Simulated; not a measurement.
**ZrO2: the effect of strain**

The system is ZrO2.

```
Zr O
1.0
     0.00000    2.44327    2.54507
     2.44327    0.00000    2.54507
     2.44327    2.44327    0.00000
Zr O
1 2
Direct
  0.00000 0.00000 0.00000
  0.75000 0.75000 0.75000
  0.25000 0.25000 0.25000
```

Measurements of this composition are mostly on another form, of space group No. 14.

Alike in all runs:

- Program: an electronic-structure code
- Task: single point
- Functional: PBE
- Potentials or basis: built-in PAW
- Cutoff: 420 eV (not typed: the program's choice for these potentials)
- k mesh: 7 × 7 × 7
- Occupations: fermi-dirac, width 0.05 eV
- Spin: no spin polarisation
- Kind of strain: biaxial

Task: One run gave: gap on the mesh 2.79 eV; pressure -13.0 GPa. Which strain did it use?
A. -0.04
B. 0.04
C. 0.01
D. -0.01
E. 0.02

Result: B.

```csv
strain,k mesh,gap on the mesh (eV),pressure (GPa)
-0.04,8 × 8 × 8,3.14,28.1
-0.02,8 × 8 × 8,3.28,14.8
-0.01,8 × 8 × 8,3.33,9.0
0,8 × 8 × 8,3.36,3.7
0.01,8 × 8 × 8,3.19,-1.1
0.02,8 × 8 × 8,3.02,-5.5
0.04,7 × 7 × 7,2.79,-13.0
```

Caveats: odd divisions of the mesh miss points on the zone boundary, where band edges often lie, so the gap on the mesh can be too wide (some runs).

A k mesh can miss the band edges.

Run times: 7 timed runs behind this (PBE single point; inputs of 3 atoms) took 0.52 to 0.83 s of wall time each (median 0.77 s), on 2 threads of Arm Neoverse V2. Launch command: `dft run input.yaml --threads 2 --pin off --max-ram 5632MiB --backend cpu --events-out ev --progress --plain --runs-dir out`. The hosts were shared, so the times are rough. The program was a development build.
